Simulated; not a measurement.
All numbers below come from DFT PBE, scalar-relativistic, plane waves, PAW. Settings: cutoff 420 eV, Γ-centred meshes spaced at most about 0.3 Å⁻¹, and about 0.25 Å⁻¹ or finer for metals (2π included), Gaussian smearing. No spin polarisation.

All energies are static (0 K, no zero-point motion).

Compare these two cells of HfB2, each relaxed at this level.

1.

```cif
data_structure
_symmetry_space_group_name_H-M 'R-3m:H'
_symmetry_Int_Tables_number 166
_cell_length_a 3.1313
_cell_length_b 3.1313
_cell_length_c 12.4486
_cell_angle_alpha 90.000
_cell_angle_beta 90.000
_cell_angle_gamma 120.000
_cell_volume 105.71
loop_
_atom_site_label
_atom_site_type_symbol
_atom_site_symmetry_multiplicity
_atom_site_Wyckoff_symbol
_atom_site_fract_x
_atom_site_fract_y
_atom_site_fract_z
_atom_site_occupancy
Hf1 Hf 3 a 0.00000 0.00000 0.00000 1
B1 B 6 c 0.00000 0.00000 0.81102 1
```

2.

```cif
data_structure
_symmetry_space_group_name_H-M 'R3m:H'
_symmetry_Int_Tables_number 160
_cell_length_a 3.1301
_cell_length_b 3.1301
_cell_length_c 11.6170
_cell_angle_alpha 90.000
_cell_angle_beta 90.000
_cell_angle_gamma 120.000
_cell_volume 98.57
loop_
_atom_site_label
_atom_site_type_symbol
_atom_site_symmetry_multiplicity
_atom_site_Wyckoff_symbol
_atom_site_fract_x
_atom_site_fract_y
_atom_site_fract_z
_atom_site_occupancy
Hf1 Hf 3 a 0.00000 0.00000 0.01271 1
B1 B 3 a 0.66667 0.33333 0.14928 1
B2 B 3 a 0.33333 0.66667 0.17131 1
```

Problem. Which form is favoured at zero pressure, and by what margin per atom?

Solution. Cell 2 is lower, by 0.33 eV/atom. Cell 1 has space group R-3m (No. 166), 11.7 Å³/atom and no gap on its mesh; cell 2 has space group R3m (No. 160), 11.0 Å³/atom and no gap. Counting B atoms around Hf (those within 1.25 times the shortest such distance or 1.15 times the sum of covalent radii), cell 1 has Hf 8 and cell 2 has Hf 10. Cell 1 and cell 2 both hold B–B nets. The denser one is the lower, and pressure would at first widen the difference. In cell 1, Hf is surrounded by 2 B at 2.35 Å, 6 B at 2.55 Å and 6 Hf at 3.13 Å; B has 3 B at 1.89 Å, 1 Hf at 2.35 Å and 3 Hf at 2.55 Å. In cell 2, Hf has 4 B at 2.29–2.40 Å, 6 B at 2.58–2.72 Å and 6 Hf at 3.13 Å; around B on its first site lie 3 B at 1.83 Å and 4 Hf at 2.29–2.40 Å; around B on its second site lie 3 B at 1.83 Å and 6 Hf at 2.58–2.72 Å. Both come from invented guesses. The lowest form computed isn't among them: it has the AlB2 type, space group P6/mmm (No. 191), 10.0 Å³/atom, is reached from a cell as deposited in COD and lies 0.52 eV/atom below the best shown.

Spin–orbit coupling, which can matter for Hf, is left out. Cells relaxed within their symmetry can be saddle points. Some structure types and database cells were kept out of the candidates from the start, so a known form may be missing.
